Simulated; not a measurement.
SCF settings study, FeS$_{2}$

The cell (12 atoms) is FeS$_{2}$ as an experimental structure (space group Pa-3). Source: COD entry 1564890; the sample's temperature and pressure aren't taken into account, and it need not be the stable phase.

```
CELL_PARAMETERS angstrom
5.41027 0.00000 0.00000
0.00000 5.41027 0.00000
0.00000 0.00000 5.41027
ATOMIC_POSITIONS crystal
Fe 0.00000 0.00000 0.50000
Fe 0.50000 0.00000 0.00000
Fe 0.50000 0.50000 0.50000
Fe 0.00000 0.50000 0.00000
S 0.11520 0.38480 0.61520
S 0.38480 0.61520 0.11520
S 0.61520 0.11520 0.38480
S 0.88480 0.88480 0.88480
S 0.88480 0.61520 0.38480
S 0.61520 0.38480 0.88480
S 0.38480 0.88480 0.61520
S 0.11520 0.11520 0.11520
```

Site labels below count the atoms in this order, from 1.

Computed with DFT, PBE, PAW, plane waves, scalar-relativistic.

```json
{
  "Plane-wave cutoff": "420 eV",
  "k-point mesh": "4×4×4 (Γ-centred)",
  "Occupations": "Fermi–Dirac smearing, 0.05 eV",
  "Valence electrons": "112",
  "Spin": "collinear, starting moments Fe1 4.00, Fe2 4.00, Fe3 4.00, Fe4 4.00 μB"
}
```

The starting density is a sum of atomic densities. β is the mixing step of the charge; the magnetisation has a step of its own, which the program sets unless it is named.

Gaps of semilocal functionals run low against measured ones. Only one magnetic start was run, with no search, so the state need not be the lowest.

Command:
```sh
dft run input.yaml --threads 2 --pin off --max-ram 5120MiB --backend cpu --events-out ev --progress --plain --runs-dir out
```

Machine: 2 threads of Arm Neoverse V2 (shared host).

One run per row. The search for lower states is off throughout, and rows that name a mixer don't switch to direct minimisation unless they say so. “A, then B” is a new run with the settings A changed by B. Counts include iterations that the program adds to test a close or to solve more bands, and some failed runs stop two short of their limit.

| settings | iteration limit | outcome | wall time (s) | result against the default run |
| --- | --- | --- | --- | --- |
| default SCF settings | default | converged in 14 iterations | 13 | reference |
| negative smearing width | default | input refused | 0.5 | invalid value for `scf.occupations.width`: must be finite and ≥ 0; got -0.1 eV |
| fixed occupations | 70 | input refused | 0.04 | inconsistent input (scf.occupations.method, magnetization): a σ = 0 step fill (method: fixed, or a smearing width below the step floor) with no hard lock on the total moment puts the same N_el/2 bands in each spin channel, [...] |
| fixed occupations, then Fermi–Dirac smearing of 0.1 eV | 70 | converged in 14 iterations | 11 | free energy shifted by -0.2 meV/atom, zero-width estimate shifted by +0.2 meV/atom, forces change by up to 0.013 eV/Å |
| Fermi–Dirac width 0.01 eV, no switch to direct minimisation | 70 | converged in 14 iterations | 12 | free energy unchanged, zero-width estimate unchanged, forces change by up to 0.001 eV/Å |
| 2 bands beyond the filled ones | 70 | input refused | 0.04 | inconsistent input (scf.n_extra_bands): n_bands = 58 cannot host the net starting moment ∣Σ_I m_I∣ = 16.0000 μB: [...] |
| 2 bands beyond the filled ones, then 12 bands beyond the filled ones | 70 | converged in 14 iterations | 11 | the same free energy |
| Broyden, β 0.4, magnetisation mixing 1.6 | 70 | converged in 19 iterations | 17 | the same free energy |
| Fermi–Dirac width 0.001 eV, no switch to direct minimisation | 70 | converged in 19 iterations | 14 | free energy unchanged, zero-width estimate unchanged, forces change by up to 0.001 eV/Å |
| linear mixing, β 1.0, Kerker | 70 | not converged after 70 iterations | 240 | cycles |
| linear mixing, β 1.0, Kerker, then a switch to direct minimisation allowed after 20 iterations, with a limit of 70 | 70 | converged in 58 iterations | 230 | the same free energy |
| linear mixing, β 1.0, Kerker, then preconditioner removed | 70 | cut off at the time limit after 52 iterations | 390 | cycles |
| linear mixing, β 1.0, Kerker, then mixing history raised to 8 | 70 | converged in 16 iterations | 16 | the same free energy |
| linear mixing, β 1.0, Kerker, then β lowered to 0.25 | 70 | converged in 62 iterations | 32 | the same free energy |
| misspelt key scf.maxiter | default | input refused | 0.02 | YAML parse error: error: line 31 column 3: unknown field `maxiter`, expected one of max_iter, algorithm, n_extra_bands, self_checks, convergence, lower_state_search, omitted_lower_state_checks, lower_solution_reach, mixing, [...] |
| MSR1 mixing, preconditioner LDOS | 70 | converged in 15 iterations | 13 | the same free energy |

With the default settings (MSR1 mixing, preconditioner Kerker) the run converges, non-magnetic, a gap of 0.60 eV on the k-mesh. At the default threshold and band count the same state takes 14 iterations at best (“default SCF settings”) and 62 at worst (“linear mixing, β 1.0, Kerker, then β lowered to 0.25”). 6 of 16 runs gave no result.
